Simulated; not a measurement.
## AgRhO2: the effect of exact exchange

Crystal: AgRhO2.

```
Ag Rh O
1.0
     1.55922    0.90021    6.33312
    -1.55922    0.90021    6.33312
     0.00000   -1.80043    6.33312
Ag Rh O
1 1 2
Direct
  0.00000 0.00000 0.00000
  0.50000 0.50000 0.50000
  0.11303 0.11303 0.11303
  0.88697 0.88697 0.88697
```

The cell comes from a database or a generator and needn't be the stable form of this composition.

Alike in all runs:

* Program: an electronic-structure code
* Task: single point
* Functional: HSE06 form with a typed share of exact exchange
* Potentials or basis: built-in PAW
* Cutoff: 420 eV (not typed: the program's choice for these potentials)
* k mesh: 5 × 5 × 5
* Occupations: fermi-dirac, width 0.05 eV
* Spin: no spin polarisation

```tsv
exact exchange	gap on the mesh (eV)	pressure (GPa)	largest force (eV/Å)
0.25	2.56	-8.3	0.27
0.3	2.90	-9.4	0.31
0.4	3.59	-11.3	0.39
0.5	?	?	?
```

**Question.** What does the run with exact exchange 0.5 give?

**Answer.** gap on the mesh 4.27 eV; pressure -13.0 GPa; largest force 0.48 eV/Å.

Worked out: A straight line through the other rows of the gap on the mesh, of slope 6.87 eV per unit of exact exchange, extrapolates to 4.28 eV, against the run's 4.27. A straight line through the other rows of the pressure, of slope -19.9 GPa per unit of exact exchange, extrapolates to -13.3 GPa, against the run's -13.0. A straight line through the other rows of the largest force, of slope 0.8 eV/Å per unit of exact exchange, extrapolates to 0.47 eV/Å, against the run's 0.48.

Caveats: all runs use coarse meshes; odd divisions of the mesh miss points on the zone boundary, where band edges often lie, so the gap on the mesh can be too wide; the PAW data sets come from PBE, with cores solved anew for the run's functional, which leaves a small shift of forces and pressure; the thresholds are loose for stress.

A k mesh can miss the band edges.

Cost: 4 timed runs behind this (inputs of 4 atoms) needed 50 to 58 s of wall time each, on 2 threads of Intel Xeon Platinum 8259CL (Skylake/Cascade Lake). Launch command: `dft run input.yaml --threads 2 --pin off --max-ram 5632MiB --backend cpu --events-out ev --progress --plain --runs-dir out`. The hosts were shared with other jobs. The program was a development build.
